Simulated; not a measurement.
Layered crystal of HfS₃, relaxed:

```cif
data_structure
_symmetry_space_group_name_H-M 'P 1'
_symmetry_Int_Tables_number 1
_cell_length_a 5.0548
_cell_length_b 3.5801
_cell_length_c 8.8992
_cell_angle_alpha 90.000
_cell_angle_beta 97.105
_cell_angle_gamma 90.000
_cell_volume 159.81
loop_
_atom_site_label
_atom_site_type_symbol
_atom_site_fract_x
_atom_site_fract_y
_atom_site_fract_z
_atom_site_occupancy
Hf1 Hf 0.28384 0.75000 0.65642 1
Hf2 Hf 0.71616 0.25000 0.34358 1
S1 S 0.88155 0.75000 0.16600 1
S2 S 0.11845 0.25000 0.83400 1
S3 S 0.23788 0.25000 0.44535 1
S4 S 0.76212 0.75000 0.55465 1
S5 S 0.53216 0.25000 0.82989 1
S6 S 0.46784 0.75000 0.17011 1
```

Level of theory: DFT PBE+D3(BJ), scalar-relativistic, plane waves, PAW. Plane waves to 420 eV, a k mesh through Γ of 6×8×4 on the computed 8-atom cell and Gaussian smearing (0.02 eV); no spin polarisation.

Question: What does it cost to take out one layer and relax it free-standing?

Answer: 25.6 meV/Å² (58 meV/atom). The layer's area changes by +0.3 %. The gap on the mesh goes from 1.03 eV to 1.06 eV. The layer is isolated along c and computed on a 8×6×1 mesh.

Gaps are read on the k meshes alone.

Spin-orbit coupling is left out, which matters for the bands of heavy elements.

Time and hardware: of two of the runs behind this (PBE+D3(BJ) cell relaxation; inputs of 8 atoms), the shorter took 2.4 min of wall time and the longer 3 min, on 2 threads of Intel Xeon Platinum 8375C (Ice Lake) or Intel Xeon Platinum 8488C (Sapphire Rapids). The hosts were shared, and the program was a development build.
